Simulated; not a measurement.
## How much do the gradients of RbMgCO₃F depend on the method?

Cell: a computed structure from the Materials Project (it need not be an observed phase).

Space group P-62m (No. 189); a = 9.1729, c = 4.0178 Å, γ = 120.00°.

```csv
site,Wyckoff,site symmetry,x,y,z
Rb,3f,m2m,0.0000,0.3825,0.0000
Mg,3g,m2m,0.0000,0.7188,0.5000
C7,2d,-6..,0.6667,0.3333,0.5000
C9,1b,-62m,0.0000,0.0000,0.5000
O10,6k,m..,0.7990,0.4823,0.5000
O16,3g,m2m,0.0000,0.1415,0.5000
F,3f,m2m,0.7211,0.0000,0.0000
```

One atom of each set is listed.

First run. All values are calculated (DFT, PBE, plane waves and PAW, scalar-relativistic, 420 eV cutoff, Γ-centred 3×3×6 k-points, Fermi–Dirac smearing 0.02 eV), not measured.

```
site  V_zz (10²¹ V/m²)     η
  Rb             -2.45  0.13
  Mg             -0.95  0.21
  C7              2.07  0.00
  C9              2.25  0.00
 O10             13.03  0.84
 O16             11.45  0.47
   F              5.87  0.09
```

Second run. The same atoms and settings, except that the functional is r2SCAN and the cutoff is 500 eV.

Task: Given the first result, estimate the second.

Result: 

| site | V_zz | η | change of V_zz |
| --- | --- | --- | --- |
| Rb | -2.58 | 0.09 | -0.13 |
| Mg | -0.97 | 0.27 | -0.02 |
| C7 | 2.58 | 0.00 | +0.51 |
| C9 | 2.76 | 0.00 | +0.51 |
| O10 | 13.44 | 0.85 | +0.41 |
| O16 | 11.94 | 0.48 | +0.49 |
| F | 5.70 | 0.08 | -0.17 |

The largest change of V_zz is on C9, from 2.25 to 2.76. In per cent, |V_zz| changes by +5 on Rb, +2 on Mg, +23 to +25 on C, +3 to +4 on O, -3 on F (all sites that start above 0.5).

Without spin–orbit coupling (the program notes it for Rb) the gradients can shift by some per cent, and by up to a factor of two, as the program warns.
For the first run: The largest force is 0.3 eV/Å, so the atoms aren't at the calculated equilibrium and relaxing them would move these values.
For the second run: At this cell the principal stresses reach 6 GPa in size with r2SCAN, which can matter for small gradients. The largest force is 0.8 eV/Å, so the atoms aren't at the calculated equilibrium and relaxing them would move these values.

Of two timed runs behind this (inputs of 21 atoms), the shorter took 44 s of wall time and the longer 84 s, on one thread of Arm Neoverse V2. Launch command: `dft run input.yaml --threads 1 --pin off --max-ram 2560MiB --backend cpu --events-out ev --progress --plain --runs-dir out`. The hosts were shared, and the program was a development build.
